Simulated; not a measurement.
# ZrN (Fm-3m)

Method: DFT r2SCAN, scalar-relativistic, plane waves, PAW.

Plane waves to 500 eV, a k mesh through Γ of 16×16×16 on the computed 2-atom cell and Gaussian smearing (0.10 eV); no spin polarisation.

The structure is relaxed at this level of theory with its symmetry kept.

Space group Fm-3m (No. 225). a = 4.586 Å, b = 4.586 Å, c = 4.586 Å, α = 90.00°, β = 90.00°, γ = 90.00°
```json
{"atom": "Zr", "site": "4b", "symmetry": "m-3m", "x": "0.5000", "y": "0.0000", "z": "0.0000"}
{"atom": "N", "site": "4a", "symmetry": "m-3m", "x": "0.0000", "y": "0.0000", "z": "0.0000"}
```

(1) Formation energy from the elements' standard states (uncorrected)?

(2) Density of states at the Fermi level?

(3) Löwdin character within 0.5 eV of the Fermi level?

(4) Bulk modulus?

(5) Its pressure derivative?

(6) Bader charges (e)?

Spin polarisation was left out, and a magnetic state may lie lower.

## Answers

(1) -1.944 eV/atom.

(2) 0.65 states/eV per cell.

(3) Zr 4d 79 %, N 2p 17 %.

(4) 263 GPa.

(5) 4.3.

(6) Zr (1 in the cell) 1.98, N (1 in the cell) -1.98.

Cost: 6 runs of about 1.2 core-minutes in all, on Arm Neoverse V1 (shared hosts).